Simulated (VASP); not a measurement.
# EuS (Fm-3m) in VASP: notebook

Aim: see how the results for EuS move with the level of theory and the settings. Levels: PBE, RPBE, revPBE, BLYP. Tasks: single point, relaxation of cell and atoms.

Everything below comes from runs of VASP 6.6.1. Logs are shortened: lines on timing, memory, paths and dates and some standing lists are left out, and cuts for length are marked.

**What was measured.**

From “Crystal-field mediated electronic transitions of EuS up to 35 GPa”, 2022, pmc:8786971, for a powder of EuS at 300 K: band gap 1.72 eV (optical).

How close the calculation comes is told below.

### Step 1. Starting point

It takes space group Fm-3m (No. 225, cubic). The conventional cell has a = 5.957 Å, b = 5.957 Å, c = 5.957 Å, α = 90.00°, β = 90.00°, γ = 90.00°. Eu (site symmetry m-3m) has 6 S at 2.98 Å as nearest neighbours. Around S (site symmetry m-3m) lie 6 Eu at 2.98 Å.

### Step 2. Single point, PBE, collinear spin, ferromagnetic start

File INCAR:

```
SYSTEM = EuS
PREC = Accurate ; ENCUT = 520
EDIFF = 1E-6 ; ISMEAR = 0
SIGMA = 0.014 ; LREAL = .False.
LASPH = .True. ; NELM = 150
ALGO = Fast ; ISIF = 2
LWAVE = .False. ; LCHARG = .False.
ISPIN = 2 ; MAGMOM = 7 0
LORBIT = 11 ; LMAXMIX = 6
GGA = PE ; NBANDS = 22
```

File KPOINTS:

```
Automatic mesh
0
Gamma
  8 8 8
  0 0 0
```

File POSCAR:

```
EuS
1.0
    0.0000000000      2.9785000000      2.9785000000
    2.9785000000      0.0000000000      2.9785000000
    2.9785000000      2.9785000000      0.0000000000
Eu S
1 1
Direct
    0.0000000000      0.0000000000      0.0000000000
    0.5000000000      0.5000000000      0.5000000000
```

Potentials or basis: VASP PAW PBE potentials, release 64 (Eu, S).

Started as:

```bash
cat potpaw_PBE.64/Eu/POTCAR potpaw_PBE.64/S/POTCAR > POTCAR
mpirun -np 1 vasp_std > vasp.out
```

OUTCAR:

```text
SYSTEM = EuS
   PREC = Accurate
   ENCUT = 520
   EDIFF = 1E-6
   ISMEAR = 0
   LREAL = .False.
   LASPH = .True.
   NELM = 150
   ISIF = 2
   ISPIN = 2
   LORBIT = 11
   GGA = PE

 ion  position               nearest neighbor table
   1  0.000  0.000  0.000-   2 2.98   2 2.98   2 2.98   2 2.98   2 2.98   2 2.98
   2  0.500  0.500  0.500-   1 2.98   1 2.98   1 2.98   1 2.98   1 2.98   1 2.98

  LATTYP: Found a face centered cubic cell.
 ALAT       =     5.9570000000

  Lattice vectors:

 A1 = (   0.0000000000,   2.9785000000,   2.9785000000)
 A2 = (   2.9785000000,   0.0000000000,   2.9785000000)
 A3 = (   2.9785000000,   2.9785000000,   0.0000000000)

Analysis of symmetry for initial positions (statically):
=====================================================================
 Subroutine PRICEL returns:
 Original cell was already a primitive cell.

 Routine SETGRP: Setting up the symmetry group for a
 face centered cubic supercell.

 Subroutine GETGRP returns: Found 48 space group operations
 (whereof 48 operations were pure point group operations)
 out of a pool of 48 trial point group operations.

The static configuration has the point symmetry O_h .

Analysis of symmetry for dynamics (positions and initial velocities):
=====================================================================
 Subroutine PRICEL returns:
 Original cell was already a primitive cell.

 Routine SETGRP: Setting up the symmetry group for a
 face centered cubic supercell.

 Subroutine GETGRP returns: Found 48 space group operations
 (whereof 48 operations were pure point group operations)
 out of a pool of 48 trial point group operations.

The dynamic configuration has the point symmetry O_h .

Analysis of structural, dynamic, and magnetic symmetry:
=====================================================================
 Subroutine PRICEL returns:
 Original cell was already a primitive cell.

 Routine SETGRP: Setting up the symmetry group for a
 face centered cubic supercell.

 Subroutine GETGRP returns: Found 48 space group operations
 (whereof 48 operations were pure point group operations)
 out of a pool of 48 trial point group operations.

The overall configuration has the point symmetry O_h .

 Subroutine INISYM returns: Found 48 space group operations
 (whereof 48 operations are pure point group operations),
 and found     1 'primitive' translations

----------------------------------------------------------------------------------------

                                     Primitive cell

  volume of cell :      52.8473

  direct lattice vectors                    reciprocal lattice vectors
     0.000000000  2.978500000  2.978500000    -0.167869733  0.167869733  0.167869733
     2.978500000  0.000000000  2.978500000     0.167869733 -0.167869733  0.167869733
     2.978500000  2.978500000  0.000000000     0.167869733  0.167869733 -0.167869733

  length of vectors
     4.212235096  4.212235096  4.212235096     0.290758907  0.290758907  0.290758907

  position of ions in fractional coordinates (direct lattice)
     0.000000000  0.000000000  0.000000000
     0.500000000  0.500000000  0.500000000

  ion indices of the primitive-cell ions
   primitive index   ion index
                 1           1
                 2           2

----------------------------------------------------------------------------------------

 KPOINTS: Automatic mesh

Automatic generation of k-mesh.
 Grid dimensions read from file:
 generate k-points for:    8    8    8

 Generating k-lattice:

  Cartesian coordinates                     Fractional coordinates (reciprocal lattice)
    -0.020983717  0.020983717  0.020983717     0.125000000  0.000000000  0.000000000
     0.020983717 -0.020983717  0.020983717     0.000000000  0.125000000  0.000000000
     0.020983717  0.020983717 -0.020983717     0.000000000  0.000000000  0.125000000

  Length of vectors
     0.036344863  0.036344863  0.036344863

  Shift w.r.t. Gamma in fractional coordinates (k-lattice)
     0.000000000  0.000000000  0.000000000

 Subroutine IBZKPT returns following result:
 ===========================================

 Found     29 irreducible k-points:

 Following reciprocal coordinates:
            Coordinates               Weight
  0.000000  0.000000  0.000000      1.000000
  0.125000  0.000000  0.000000      8.000000
  0.250000  0.000000  0.000000      8.000000
  0.375000  0.000000  0.000000      8.000000
  0.500000  0.000000  0.000000      4.000000
  0.125000  0.125000  0.000000      6.000000
[... 16 lines left out ...]
  0.500000  0.250000  0.125000     48.000000
 -0.375000  0.250000  0.125000     24.000000
 [... further k-points ...]
   k-points           NKPTS =     29   k-points in BZ     NKDIM =     29   number of bands    NBANDS=     22
   number of dos      NEDOS =    301   number of ions     NIONS =      2
   total plane-waves  NPLWV =  32768
   dimension x,y,z NGX =    32 NGY =   32 NGZ =   32
   dimension x,y,z NGXF=    64 NGYF=   64 NGZF=   64
   ions per type =               1   1
   NGX,Y,Z   is equivalent  to a cutoff of  12.63, 12.63, 12.63 a.u.
   NGXF,Y,Z  is equivalent  to a cutoff of  25.26, 25.26, 25.26 a.u.
 SYSTEM =  EuS
   PREC   = accura    normal or accurate (medium, high low for compatibility)
   ISTART =      0    job   : 0-new  1-cont  2-samecut
   ICHARG =      2    charge: 1-file 2-atom 10-const
   ISPIN  =      2    spin polarized calculation?
   LNONCOLLINEAR =      F non collinear calculations
   LSORBIT =      F    spin-orbit coupling
   LASPH  =      T    aspherical Exc in radial PAW
   ENCUT  =  520.0 eV  38.22 Ry    6.18 a.u.   7.83  7.83  7.83*2*pi/ulx,y,z
   NELM   =    150;   NELMIN=  2; NELMDL= -5     # of ELM steps
   EDIFF  = 0.1E-05   stopping-criterion for ELM
   LREAL  =      F    real-space projection
[... 7 lines left out ...]
   TEBEG  =    0.0;   TEEND  =   0.0 temperature during run
   PSTRESS=    0.0 pullay stress
   NELECT =      23.0000    total number of electrons
   NUPDOWN=      -1.0000    fix difference up-down
   EMIN   =  10.00;   EMAX   =-10.00  energy-range for DOS
   EFERMI =   0.00;   METHOD = LEGACY
   ISMEAR =     0;   SIGMA  =   0.01  broadening in eV -4-tet -1-fermi 0-gaus
   EFERMI_NEDOS =   21; number of points for ismear=-14 and -15
   IALGO  =     68    algorithm
   IMIX   =      4    mixing-type and parameters
     AMIX     =   0.40;   BMIX     =  1.00
     AMIX_MAG =   1.60;   BMIX_MAG =  1.00
  volume/ion in A,a.u.               =      26.42       178.32
  Fermi-wavevector in a.u.,A,eV,Ry     =   1.240633  2.344456 20.941667  1.539169
  Thomas-Fermi vector in A             =   2.375065
   LORBIT       =     11    0 simple, 1 ext, 2 COOP (PROOUT), +10 PAW based schemes
   GGA     = PE    functional components
   LHFCALC =     F    Hartree Fock is set to
   AEXX    =    0.0000 exact exchange contribution
   IVDW    =     0    specifies the selected vdW correction
   LEPSILON=     F    determine dielectric tensor
   LRPA    =     F    only Hartree local field effects (RPA)
 spin polarized calculation
 RMM-DIIS sequential band-by-band and
 Gauss-broadening in eV      SIGMA  =   0.01
  energy-cutoff  :      520.00
  volume of cell :       52.85
 maximum number of plane-waves:      1436
   NGX = 15   NGY = 15   NGZ = 15

 number of electron      23.0000004 magnetization       6.9882321

 Free energy of the ion-electron system (eV)
  ---------------------------------------------------
  ext. energy  EPLUGINS =         0.00000000
  ---------------------------------------------------
  free energy    TOTEN  =       -19.89734877 eV

  energy without entropy =      -19.89727371  energy(sigma->0) =      -19.89731124

 E-fermi :   4.2704     XC(G=0):  -9.6347

 val. band max:        4.2398804579   @ k =   0.1250   0.0000   0.0000
 cond. band min:       4.2769992075   @ k =   0.1250   0.1250   0.0000
 fundamental gap:      0.0371187497
 Fermi energy:         4.2703663996

 spin component 1

 k-point     1 :       0.0000    0.0000    0.0000
  band No.  band energies     occupation
      1     -37.2050      1.00000
      2     -15.9202      1.00000
      3     -15.9202      1.00000
      4     -15.9202      1.00000
      5      -9.1819      1.00000
      6       1.5233      1.00000
[... 14 lines left out ...]
     21       6.2347      0.00000
     22      11.6533      0.00000
[... 552 lines left out ...]
  band No.  band energies     occupation
      1     -37.1899      1.00000
      2     -16.1880      1.00000
      3     -16.0152      1.00000
      4     -15.9705      1.00000
      5      -8.4782      1.00000
      6      -0.5664      1.00000
[... 14 lines left out ...]
     21      10.4556      0.00000
     22      11.7047      0.00000

 [... further k-points ...]

 spin component 2

 k-point     1 :       0.0000    0.0000    0.0000
  band No.  band energies     occupation
      1     -34.1191      1.00000
      2     -13.6602      1.00000
      3     -13.6602      1.00000
      4     -13.6602      1.00000
      5      -9.1775      1.00000
      6       1.6703      1.00000
[... 14 lines left out ...]
     21       9.0544      0.00000
     22      12.8397      0.00000
[... 552 lines left out ...]
  band No.  band energies     occupation
      1     -34.0982      1.00000
      2     -14.0647      1.00000
      3     -13.7860      1.00000
      4     -13.7259      1.00000
      5      -8.4147      1.00000
      6      -0.3235      1.00000
[... 14 lines left out ...]
     21      11.5207      0.00000
     22      12.3156      0.00000

 [... further k-points ...]

------------------------ aborting loop because EDIFF is reached ----------------------------------------

  FORCE on cell =-STRESS in cart. coord.  units (eV):
  Direction    XX          YY          ZZ          XY          YZ          ZX
  --------------------------------------------------------------------------------------
  -------------------------------------------------------------------------------------
  Total       -0.9178312     -0.9178312     -0.9178312      0.0000000      0.0000000      0.0000000
  in kB      -27.8259878    -27.8259878    -27.8259878      0.0000000      0.0000000      0.0000000
  external PRESSURE =     -27.8259878 kB  Pullay stress =       0.0000000 kB

 VOLUME and BASIS-vectors are now :
 -----------------------------------------------------------------------------
  energy-cutoff  :      520.00
  volume of cell :       52.85
      direct lattice vectors                 reciprocal lattice vectors
     0.000000000  2.978500000  2.978500000    -0.167869733  0.167869733  0.167869733
     2.978500000  0.000000000  2.978500000     0.167869733 -0.167869733  0.167869733
     2.978500000  2.978500000  0.000000000     0.167869733  0.167869733 -0.167869733

 POSITION                                       TOTAL-FORCE (eV/Angst)
 -----------------------------------------------------------------------------------
      0.00000      0.00000      0.00000         0.000000      0.000000      0.000000
      2.97850      2.97850      2.97850        -0.000000      0.000000      0.000000
 -----------------------------------------------------------------------------------
    total drift:                                0.000000     -0.000000     -0.000000

  FREE ENERGIE OF THE ION-ELECTRON SYSTEM (eV)
  ---------------------------------------------------
  free  energy   TOTEN  =       -19.8973487681 eV

  energy  without entropy=      -19.8972737098  energy(sigma->0) =      -19.89731124

 total charge

# of ion       s       p       d       f       tot
--------------------------------------------------
    1        2.027   5.757   0.304   6.658  14.747
    2        1.316   2.430   0.000   0.000   3.746
--------------------------------------------------
tot          3.343   8.188   0.304   6.658  18.493

 magnetization (x)

# of ion       s       p       d       f       tot
--------------------------------------------------
    1       -0.015  -0.114   0.093   6.628   6.592
    2       -0.007  -0.066   0.000   0.000  -0.073
--------------------------------------------------
tot         -0.022  -0.180   0.093   6.628   6.519
```

It took 83 s on 1 thread of Intel Xeon 6975P-C (Granite Rapids), shared host; peak memory 0.26 GiB.

What came out:

* Free energy: -19.8973 eV
* Pressure: -2.8 GPa
* Band gap on the k mesh: none (metal or under the smearing width)
* Net moment: 6.99 μB per cell
* Site moments: Eu +6.59; S -0.07 μB
* Valence electrons inside the program's atomic spheres: Eu 14.75; S 3.75

Caveat: spin-orbit coupling is left out, which moves the levels of the heavy elements; a cell with one magnetic atom can't hold antiferromagnetic order, which such compounds often take; without U or exact exchange the f levels are misplaced, which can close gaps and shift moments and volumes.

(Continued in part 2 of 2.)
